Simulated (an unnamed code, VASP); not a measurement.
**GaP: VASP beside the unnamed code**

The input INCAR:

```
SYSTEM = GaP
ALGO = Normal
EDIFF = 1E-7
ENCUT = 520
GGA = PE
ISIF = 2
ISMEAR = 0
LASPH = .TRUE.
LCHARG = .FALSE.
LREAL = .FALSE.
LWAVE = .FALSE.
NBANDS = 26
NELM = 100
PREC = Accurate
SIGMA = 0.022
```

The input KPOINTS:

```
k-points
0
G
  8 8 4
  0 0 0
```

Contents of POSCAR:

```
GaP
1.0
    3.8417188846      0.0000000000      0.0000000000
   -1.9208594423      3.3270261483      0.0000000000
    0.0000000000      0.0000000000      6.3329327300
Ga P
2 2
Direct
    0.3333333333      0.6666666667      0.0000544900
    0.6666666667      0.3333333333      0.5000544900
    0.3333333333      0.6666666667      0.3739455100
    0.6666666667      0.3333333333      0.8739455100
```

File input.yaml:

```yaml
crystal:
  lattice:
    - [3.8417188846, 0.0, 0.0]
    - [-1.9208594423, 3.3270261483, 0.0]
    - [0.0, 0.0, 6.33293273]
  atoms:
    - { symbol: Ga, position: [0.3333333333, 0.6666666667, 5.449e-05] }
    - { symbol: Ga, position: [0.6666666667, 0.3333333333, 0.50005449] }
    - { symbol: P, position: [0.3333333333, 0.6666666667, 0.37394551] }
    - { symbol: P, position: [0.6666666667, 0.3333333333, 0.87394551] }
hamiltonian:
  xc: pbe
  pseudopotentials: { kind: paw }
kpoints:
  mp_grid: { grid: [8, 8, 4] }
scf:
  occupations: { method: gaussian, width: 0.022 }
output:
  forces: true
  stress: true
  eigenvalues: true
  write_density: true
  write_potential: true
  elf: true
  volumetric_format: npy
```

Measurements of this composition are mostly on another form, of space group No. 216.

Alike in both runs: task single point; functional PBE; k mesh 8 × 8 × 4; occupations gaussian, width 0.022 eV; no spin polarisation.

```csv
,VASP,unnamed code
version,VASP 6.6.1,unnamed code
potentials or method,"VASP PAW PBE potentials, release 64 (Ga_d, P)",unnamed-code PAW
plane-wave cutoff (eV),520,420
valence electrons in the cell,36,36
```

```tsv
	VASP	unnamed code	unnamed code less VASP
gap on the k mesh at the Fermi level (eV)	1.37	1.37	+0.001
least direct gap on the mesh (eV)	1.37	1.37	+0.001
pressure (GPa)	2.5	2.5	+0.03
```

With one functional, cell and mesh, what is left measures potentials, basis and numerics.

A k mesh can miss the band edges. As with any semilocal functional, this PBE gap is likely too small.

Cost of the runs:

|  | VASP | unnamed code |
| --- | --- | --- |
| wall time | not given | 5.4 s |
| run on | 1 core | 2 threads |
| processor | AMD EPYC 7R43 (Zen 3) | Intel Xeon at 2.7 GHz |
| launch command | `mpirun -np 1 vasp_std > vasp.out` | `dft run input.yaml --threads 2 --pin off --max-ram 5632MiB --backend cpu --events-out ev --progress --plain --runs-dir out` |

Each run was timed once on a shared host, so it is rough. A run may also have computed things that aren't shown. The unnamed code was a development build. These times show the scale of the cost.
